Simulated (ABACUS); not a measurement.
# SnP (I4mm) in ABACUS: a series of runs, part 2 of 2

ABACUS 3.10.1. The steps go on from the part before.

### 3 Single point, PBE (atoms moved at random, drawn with an rms of 0.05 Å)

The input, INPUT:

```
INPUT_PARAMETERS
suffix              SnP
calculation         scf
basis_type          lcao
pseudo_dir          ./
orbital_dir         ./
symmetry            1
dft_functional      pbe
ecutwfc             100
pseudo_rcut         10
nspin               1
nbands              14
ks_solver           genelpa
smearing_method     fd
smearing_sigma      0.00367493
scf_thr             1e-07
scf_nmax            100
mixing_type         broyden
mixing_beta         0.7
cal_force           1
cal_stress          1
out_mul             1
out_chg             1
out_pot             2
out_elf             1
```

The input, STRU:

```
ATOMIC_SPECIES
Sn 118.7100 Sn.upf
P 30.9738 P.upf

NUMERICAL_ORBITAL
Sn_confined-atom_8au_2s2p2d.orb
P_confined-atom_7au_2s2p1d.orb

LATTICE_CONSTANT
1.8897261246

LATTICE_VECTORS
-1.9203422812 1.9203422812 3.0350411077
1.9203422812 -1.9203422812 3.0350411077
1.9203422812 1.9203422812 -3.0350411077

ATOMIC_POSITIONS
Direct

Sn
0.0
1
-0.0114750000 0.0125820000 0.0012850000 1 1 1

P
0.0
1
0.5775240000 0.5668630000 -0.0098860000 1 1 1
```

The input, KPT:

```
K_POINTS
0
Gamma
10 10 10 0 0 0
```

Potentials or basis: PseudoDojo NC SR 0.4.1 PBE standard, DZP LCAO (the cutoffs set its grid).

Run with:

```bash
OMP_NUM_THREADS=1 mpirun -np 4 abacus > log
```

running log:

```text
ABACUS v3.10.1

               Atomic-orbital Based Ab-initio Computation at UStc

 ------------------------------------------------------------------------------------

 READING GENERAL INFORMATION
                           global_out_dir = OUT.SnP/
                           global_in_card = INPUT
                               pseudo_dir = ./
[... 8 lines left out ...]

 READING ATOM TYPE 1
                               atom label = Sn
                      L=0, number of zeta = 2
                      L=1, number of zeta = 2
                      L=2, number of zeta = 2
             number of atom for this type = 1

 READING ATOM TYPE 2
                               atom label = P
                      L=0, number of zeta = 2
                      L=1, number of zeta = 2
                      L=2, number of zeta = 1
             number of atom for this type = 1

                        TOTAL ATOM NUMBER = 2
DIRECT COORDINATES
    atom                   x                   y                   z     mag                  vx                  vy                  vz
taud_Sn1            0.9885250000        0.0125820000        0.0012850000  0.0000        0.0000000000        0.0000000000        0.0000000000
taud_P1            0.5775240000        0.5668630000        0.9901140000  0.0000        0.0000000000        0.0000000000        0.0000000000

                          Volume (Bohr^3) = 302.119
                             Volume (A^3) = 44.7694

 Lattice vectors: (Cartesian coordinate: in unit of a_0)
             -1.92034            +1.92034            +3.03504
             +1.92034            -1.92034            +3.03504
             +1.92034            +1.92034            -3.03504
 Reciprocal vectors: (Cartesian coordinate: in unit of 2 pi/a_0)
                   +0            +0.26037           +0.164742
             +0.26037                  +0           +0.164742
             +0.26037            +0.26037                  +0
 The esolver type has been set to : ksdft_lcao

                PAO radial cut off (Bohr) = 10

 Read in pseudopotential file is Sn.upf
                     pseudopotential type = NC
          exchange-correlation functional = PBE
[... 228 lines left out ...]
 E_Harris       -172.4668012444      -2346.5312127577
 E_Fermi        0.7257249512         9.8739945173
----------------------------------------------------------
[... 80 lines left out ...]
 Density error is 2.04650313653e-08
----------------------------------------------------------
     Energy           Rydberg                 eV
----------------------------------------------------------
 E_KohnSham     -171.4505769336      -2332.7047716842
 E_KS(sigma->0) -171.4504339199      -2332.7028258828
 E_Harris       -171.4505768242      -2332.7047701964
 E_band         -5.6356509615        -76.6769650151
 E_one_elec     -53.0056911088       -721.1794255072
 E_Hartree      38.5065342197        523.9082756193
 E_xc           -48.2159693382       -656.0119175926
 E_Ewald        -108.7351646789      -1479.4178126009
 E_entropy(-TS) -0.0002860274        -0.0038916028
 E_descf        0.0000000000         0.0000000000
 E_exx          0.0000000000         0.0000000000
 E_Fermi        0.7396734025         10.0637729330
----------------------------------------------------------

 charge density convergence is achieved
 final etot is -2332.7047717 eV
 EFERMI = 10.063772933 eV
The vacuum level is 8.3671506599 eV

 STATE ENERGY(eV) AND OCCUPATIONS    NSPIN == 1
 1/504 kpoint (Cartesian) = 0.0000 0.0000 0.0000 (1290 pws)
       1       -11.7469     0.00200000
       2       -11.7318     0.00200000
       3       -11.7227     0.00200000
       4       -11.7089     0.00200000
       5       -11.7078     0.00200000
       6       -3.13516     0.00200000
       7        7.97561     0.00200000
       8        8.46787     0.00200000
       9        8.54172     0.00200000
      10        8.93282     0.00200000
      11        13.7891    8.76907e-36
      12        14.4286    2.44549e-41
      13        14.5817    1.14426e-42
      14        15.3179    4.62038e-49
[... 66 lines left out ...]
       1       -11.7537     0.00200000
       2       -11.7422     0.00200000
       3       -11.7134     0.00200000
       4       -11.6889     0.00200000
       5       -11.6869     0.00200000
       6      -0.973565     0.00200000
       7        1.60365     0.00200000
       8        7.84843     0.00200000
       9        9.19314     0.00200000
      10        10.6017    4.25167e-08
      11        11.7587    3.79624e-18
      12        12.3027    7.14849e-23
      13        13.0074    5.41062e-29
      14        19.5400    9.81593e-86

[... levels at 498 further k points ...]

 correction force for each atom along direction 1 is -7.73529e-07
 correction force for each atom along direction 2 is 5.28370e-07
 correction force for each atom along direction 3 is -7.47948e-07
------------------------------------------------------------------------------------------
 TOTAL-FORCE (eV/Angstrom)
------------------------------------------------------------------------------------------
                       Sn1        -0.3505254418         0.1879340183         0.4790627744
                        P1         0.3505254418        -0.1879340183        -0.4790627744
------------------------------------------------------------------------------------------

----------------------------------------------------------------
 TOTAL-STRESS (KBAR)
----------------------------------------------------------------
        29.3878750933        -5.9290015768        -1.8479046701
        -5.9290015768        29.6431798028         0.8497296728
        -1.8479046701         0.8497296728        44.1203789960
----------------------------------------------------------------
 TOTAL-PRESSURE: 34.383811 KBAR

 --------------------------------------------
 !FINAL_ETOT_IS -2332.7047716841698275 eV
 --------------------------------------------
```

Run time: 8.6 s. Hardware: 4 MPI ranks of INTEL XEON PLATINUM 8581C at 2.10GHz (Emerald Rapids), shared host; peak memory 0.56 GiB.

What came out:

| Property | Result |
| --- | --- |
| Free energy | -2332.7048 eV |
| Pressure | 3.4 GPa |
| Largest force | 0.623 eV/Å |
| Band gap on the k mesh | none (metal or under the smearing width) |
| Mulliken charges | Sn +0.10; P -0.10 e |

Forces on the atoms (eV/Å):
```
Sn  -0.351  0.188  0.479
P    0.351 -0.188 -0.479
```

Caveat: the atomic orbitals were generated for these runs and aren't a published set; Mulliken charges move with the basis; the basis of atomic orbitals isn't converged, which shifts pressures, moduli and gaps.

### 4 Single point, PBE

INPUT is that of step 3.

The input, STRU:

```
ATOMIC_SPECIES
Sn 118.7100 Sn.upf
P 30.9738 P.upf

NUMERICAL_ORBITAL
Sn_confined-atom_8au_3s3p3d1f.orb
P_confined-atom_7au_3s3p2d1f.orb

LATTICE_CONSTANT
1.8897261246

LATTICE_VECTORS
-1.9203422812 1.9203422812 3.0350411077
1.9203422812 -1.9203422812 3.0350411077
1.9203422812 1.9203422812 -3.0350411077

ATOMIC_POSITIONS
Direct

Sn
0.0
1
0.0006089000 0.0006089000 0.0000000000 1 1 1

P
0.0
1
0.5713921000 0.5713921000 0.0000000000 1 1 1
```

KPT is that of step 3.

Potentials or basis: PseudoDojo NC SR 0.4.1 PBE standard, TZDP LCAO (the cutoffs set its grid).

Run with:

```bash
OMP_NUM_THREADS=1 mpirun -np 4 abacus > log
```

running log:

```text
ABACUS v3.10.1

               Atomic-orbital Based Ab-initio Computation at UStc

 ------------------------------------------------------------------------------------

 READING GENERAL INFORMATION
                           global_out_dir = OUT.SnP/
                           global_in_card = INPUT
                               pseudo_dir = ./
[... 8 lines left out ...]

 READING ATOM TYPE 1
                               atom label = Sn
                      L=0, number of zeta = 3
                      L=1, number of zeta = 3
                      L=2, number of zeta = 3
                      L=3, number of zeta = 1
[... 471 lines left out ...]
       6      -0.894619     0.00800000
       7        1.49928     0.00800000
       8        7.96261     0.00800000
       9        9.15143     0.00800000
      10        10.6255    2.76083e-08
      11        11.7890    2.16280e-18
      12        12.1057    3.83756e-21
      13        12.8239    2.22106e-27
      14        19.0586    1.55733e-81

[... levels at 96 further k points ...]

 correction force for each atom along direction 1 is -0.00444019
 correction force for each atom along direction 2 is 0.00486708
 correction force for each atom along direction 3 is 7.97885e-07
------------------------------------------------------------------------------------------
 TOTAL-FORCE (eV/Angstrom)
------------------------------------------------------------------------------------------
                       Sn1         0.0000000000         0.0000000000         0.1594068859
                        P1         0.0000000000         0.0000000000        -0.1594068859
------------------------------------------------------------------------------------------

----------------------------------------------------------------
 TOTAL-STRESS (KBAR)
----------------------------------------------------------------
        18.9743002228        -0.0000000000        -0.0000000000
        -0.0000000000        18.9743002228         0.0000000000
         0.0000000000         0.0000000000        17.4250348390
----------------------------------------------------------------
 TOTAL-PRESSURE: 18.457878 KBAR

 --------------------------------------------
 !FINAL_ETOT_IS -2332.8957111984241237 eV
 --------------------------------------------
```

Run time: 12 s. Hardware: 4 MPI ranks of INTEL XEON PLATINUM 8581C at 2.10GHz (Emerald Rapids), shared host; peak memory 0.6 GiB.

What came out:

```yaml
Free_energy: -2332.8957 eV
Pressure: 1.8 GPa
Largest_force: 0.159 eV/Å
Band_gap_on_the_k_mesh: none (metal or under the smearing width)
Mulliken_charges: Sn -0.12; P +0.12 e
```

Forces on the atoms (eV/Å):
```
Sn   0.000  0.000  0.159
P    0.000  0.000 -0.159
```

Caveat: the atomic orbitals were generated for these runs and aren't a published set; Mulliken charges move with the basis; the basis of atomic orbitals isn't converged, which shifts pressures, moduli and gaps.

### 5 Overview

```tsv
potentials or basis	cell	gap on the mesh (eV)	pressure (GPa)	largest force (eV/Å)
PseudoDojo NC SR 0.4.1 PBE standard, DZP LCAO (the cutoffs set its grid)	as given	none	2.7	0.22
PseudoDojo NC SR 0.4.1 PBE standard, DZP LCAO (the cutoffs set its grid)	atoms moved at random, drawn with an rms of 0.05 Å	none	3.4	0.62
PseudoDojo NC SR 0.4.1 PBE standard, TZDP LCAO (the cutoffs set its grid)	as given	none	1.8	0.16
```

Alike in all rows: task single point; level PBE; no spin polarisation; k mesh 10 × 10 × 10; cutoff (eV) 1361; smearing fermi-dirac 0.05 eV.

Caveats: the atomic orbitals were generated for these runs and aren't a published set; the basis of atomic orbitals isn't converged, which shifts pressures, moduli and gaps.

Total energies depend on the potentials used, so only differences within one code and one set of settings carry meaning.
